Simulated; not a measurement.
## Charge transition levels of the Al on the B site in BP, term by term

The calculation used DFT PBE, scalar-relativistic, plane waves, PAW. (420 eV cutoff, 2×2×2 k-mesh, shifted by half a step, Gaussian smearing of 0.01 eV, collinear spin in charge +1, -1 alone)

Host crystal, relaxed:

```xyz
2
Lattice="0.0000 2.2741 2.2741 2.2741 0.0000 2.2741 2.2741 2.2741 0.0000" Properties=species:S:1:pos:R:3 pbc="T T T"
B     0.0000    0.0000    0.0000
P     1.1370    1.1370    1.1370
```

The Al on the B site was set at (0.000, 0.000, 0.000) of the host cell, in a supercell of 32 sites (376 Å³), relaxed at fixed cell in each charge q. The host's Kohn–Sham gap is 1.25 eV and its static dielectric constant 9.3 (mean). For each charge: the supercell's free energy over the neutral one with q electrons exchanged at the valence band top, F(q) − F(0) + qE_v; the image-charge term; and the term that aligns the potential far from the defect with the host's.

```tsv
q	F(q) − F(0) + qE_v (eV)	image charge (eV)	alignment (eV)
+1	0.414	0.311	0.292
0	0.000	0.000	0.000
-1	1.450	0.311	-0.522
```

Task: Add the terms and find the levels between neighbouring charges, ε(q/q′) = [A(q′) − A(q)]/(q − q′), with and without the two corrections.

Result: A(q): 1.017 eV for +1, 0.000 eV for 0, 1.239 eV for -1.
| level | corrected (eV over E_v) | uncorrected (eV) |
| --- | --- | --- |
| (+1/0) | -1.02 | -0.41 |
| (0/-1) | 1.24 | 1.45 |

As a check, a point charge in a simple cubic cell of this volume has q²αe²/(2εL) = 0.306 q² eV (e² = 14.40 eV Å, α = 2.837, L = 7.22 Å); the shape of the real cell can change it somewhat. The term grows as q², so it pushes donor levels down and acceptor levels up. The program doubts the alignment for q = +1, -1, so levels beside it are uncertain by about that term.

Task: Which of these charges is lowest with the Fermi level at the valence band top, at mid-gap and at the conduction band bottom?

Result: The line A(q) + qE_F that lies lowest gives the charge: 0 at E_F = 0.00 eV, 0 at E_F = 0.62 eV, -1 at E_F = 1.25 eV. (+1/0) falls outside this Kohn–Sham gap, so the change of charge isn't reached within it; the real gap is usually wider and may hold a localised level, while a level that comes from a carrier in the host's bands only marks the band edge and moves with it. In charge +1, -1 the cell has partly filled levels, from a carrier spread over the host's bands, a defect level that the small cell broadens into a band, or a degenerate defect level that the symmetric start can't split, so the levels beside it are doubtful. In charge +1 the extra carrier may sit in the host's bands, sampled away from their edge; a term of -1.02 eV would put the level beside it at that edge (it also undoes corrections that don't apply to a spread carrier) and isn't included above. Without the alignment that the program doubts, the level (0/-1) would lie at 1.76 eV, outside the gap, so these runs don't decide whether the defect changes charge there. Charges beyond those computed could lie lower near the band edges.

Task: The neutral defect forms at 2.06 eV with atoms taken from and returned to the elements. What are the formation energies at those three Fermi levels, and what share of sites would hold the defect at 1200 K with E_F at mid-gap, if the host still stood at that temperature?

Result: E_f = E_f(0) + A(q) + qE_F = 2.06, 2.06, 2.05 eV. In the dilute limit the share is exp(−E_f/k_BT) = exp(−2.056/0.1034) = 2.3×10⁻⁹, leaving out degeneracy and vibrational entropy. Both elements stand at their elemental potentials, a limit that the host or competing compounds often put out of reach. The small cell and the narrow Kohn–Sham gap leave errors of tenths of an eV or more, which change the share by orders of magnitude.

Aluminium on the boron site behaves as an isovalent substituent: the neutral charge is lowest at the valence band top and at mid-gap, and the switch to -1 at the conduction band bottom is too marginal to indicate an acceptor. Al and B both bring three valence electrons, so the four bonds to phosphorus can be filled without leaving a hole or an extra electron. The added charges therefore probably go largely into host band states rather than a deep Al-derived level. This supports the view that substitutional Al is not itself a source of free carriers.

The formation energy of 2.06 eV points to low equilibrium incorporation, and because the defect is neutral, moving the Fermi level within the gap would do little to change that. The likely main cost is strain: Al has a larger covalent radius than B and must compress its bonds to phosphorus while pushing the stiff, short-bonded BP lattice outwards. Whether Al would rather sit on the phosphorus site or in an interstitial position remains open.

Run times: 7 of the runs behind this took 0.82 to 16 s of wall time each (median 5.6 s), on 1 to 8 threads of Arm Neoverse V2 (where recorded). Among them: PBE single point, 1.7 s on 4 threads; PBE relaxation (3 runs), 11 to 16 s each on 4 threads. Launch command of the longest: `dft run input.yaml --threads 4 --pin off --max-ram 6144MiB --backend cpu --events-out ev --progress --plain --runs-dir out`. Each time covers all that its run computed. Some machines were shared, so the times are rough. The program was a development build.
